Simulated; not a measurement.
# CaS (Fm-3m): band gap under exact exchange, by script

How does exact exchange change the gap of CaS (Fm-3m)? Aim: the band gap under exact exchange, for CaS (Fm-3m), run from a script.

The COD entry's cell or inner coordinates are ideal or old and differ from later refinements, so a difference from it is no clean test against experiment.

Computed with the Python package of the program. Level of theory: DFT with a functional composed in the script, plane waves, PAW.

**1. Starting point**

It takes space group Fm-3m (No. 225, cubic). Conventional cell: a = 5.686 Å, b = 5.686 Å, c = 5.686 Å, α = 90.00°, β = 90.00°, γ = 90.00°. Around Ca (site symmetry m-3m) lie 6 S at 2.84 Å. S (site symmetry m-3m) has 6 Ca at 2.84 Å as nearest neighbours.

The script reads cas.cif:

```cif
data_CaS
_cell_length_a 4.020609
_cell_length_b 4.020609
_cell_length_c 4.020609
_cell_angle_alpha 60.00000
_cell_angle_beta 60.00000
_cell_angle_gamma 60.00000
_symmetry_space_group_name_H-M 'P 1'
_symmetry_Int_Tables_number 1
loop_
_symmetry_equiv_pos_as_xyz
'x, y, z'
loop_
_atom_site_label
_atom_site_type_symbol
_atom_site_fract_x
_atom_site_fract_y
_atom_site_fract_z
Ca1 Ca    0.000000    0.000000    0.000000
S2 S    0.500000    0.500000    0.500000
```

**2. Script**

hybrid_cas.py reads:

```python
import warnings

import dft as az
from ase.io import read
import numpy as np

ECUT = 510
FILLING = "fixed"
K_DENSITY = 1.8


def count_gap(report):
    # lowest empty less highest filled band, counting bands; zero where they overlap
    return max(report.get("gap_by_band_count_ev") or 0.0, 0.0)


def main() -> None:
    warnings.simplefilter("ignore", az.DeckWarning)

    atoms = read("cas.cif")
    cas = az.Crystal.from_ase(atoms)

    calculation = cas.calculation()
    calculation = calculation.basis(ECUT)
    calculation = calculation.occupations(FILLING)
    calculation = calculation.kpoints(density=K_DENSITY)
    calculation = calculation.band_table()
    rows = []
    for value in [0.05, 0.2, 0.35]:
        r = calculation.functional(exchange="pbe", correlation="pbe", exact_fraction=value).run().report
        width = r["fermi_energy_ev"] - min(e for e in r["eigenvalues_ev"][0] if e > r["fermi_energy_ev"] - 10)
        rows.append((value, count_gap(r), width, r.get("hybrid", {}).get("n_outer", 0), r["n_iterations"]))
    for row in rows:
        print("; ".join(f"{name} = {round(v, 4) if isinstance(v, float) else v}" for name, v in zip(["exact fraction", "gap by band count eV", "E_F less lowest level within 10 eV (first k)", "exchange loops", "iterations"], row)))


if __name__ == "__main__":
    main()
```

**3. The calls as engine input**

The engine receives this input (first run):

```yaml
crystal:
  lattice:
    - [4.020609, 0.0, 0.0]
    - [2.0103045000000006, 3.4819495326843484, 0.0]
    - [2.0103045000000006, 1.1606498442281163, 3.2828135017472433]
  atoms:
    - { symbol: Ca, position: [0.0, 0.0, 0.0] }
    - { symbol: S, position: [0.49999999999999994, 0.5, 0.49999999999999994] }
basis:
  ecutwfc: 510.0
kpoints:
  mp_grid:
    kspacing: 0.5555555555555556
hamiltonian:
  xc:
    exchange: pbe
    correlation: pbe
    exx:
      coeff: 0.05
scf:
  occupations:
    method: fixed
output:
  eigenvalues: true
```

**4. Launch**

Run with:

```sh
$ python hybrid_cas.py
```

The log of the run:

```text
exact fraction = 0.05; gap by band count eV = 2.6902; E_F less lowest level within 10 eV (first k) = 0.0; exchange loops = 2; iterations = 9
exact fraction = 0.2; gap by band count eV = 3.75; E_F less lowest level within 10 eV (first k) = 0.0; exchange loops = 2; iterations = 11
exact fraction = 0.35; gap by band count eV = 4.8313; E_F less lowest level within 10 eV (first k) = 0.0; exchange loops = 2; iterations = 12
```

Run time: 24 s. Hardware: 1 thread of Arm Neoverse V2, shared host; peak memory 0.78 GiB.

**5. Inputs of later runs**

The engine's inputs for the other runs:

Run 2, against run 1:

```diff
@@ -19 +19 @@
-      coeff: 0.05
+      coeff: 0.2
```

Run 3, against run 1:

```diff
@@ -19 +19 @@
-      coeff: 0.05
+      coeff: 0.35
```

**6. Run by run**

From the records of these 3 runs:

| run | hamiltonian.xc.exx.coeff | energy (eV/atom) | gap on the mesh (eV) | SCF cycles | CPU time (s) |
| --- | --- | --- | --- | --- | --- |
| 1 | 0.05 | -1361.8195 | 2.69 | 9 | 6.5 |
| 2 | 0.2 | -1362.4164 | 3.75 | 11 | 6.8 |
| 3 | 0.35 | -1363.0306 | 4.83 | 12 | 7.3 |

Totals under unlike functionals or potentials can't be compared directly.

**7. Summary of results**

| quantity | value |
| --- | --- |
| runs compared | 3 |
| gap on the mesh | 2.69 (coeff 0.05) to 4.83 eV (coeff 0.35) |

What this shows: The gap on the mesh runs from 2.69 eV (coeff 0.05) to 4.83 eV (coeff 0.35). The Fermi level of a run with fixed occupations marks the highest occupied state on its mesh, not mid-gap. The k-point mesh is coarse, and energy and stress weren't tested for convergence. Of the deposited cell: the entry's cell lengths or inner coordinates differ somewhat from later room-temperature determinations. Gaps and levels are Kohn-Sham values on a finite set of k-points. Gaps are read on a coarse mesh, so the true band edges can lie between its points.
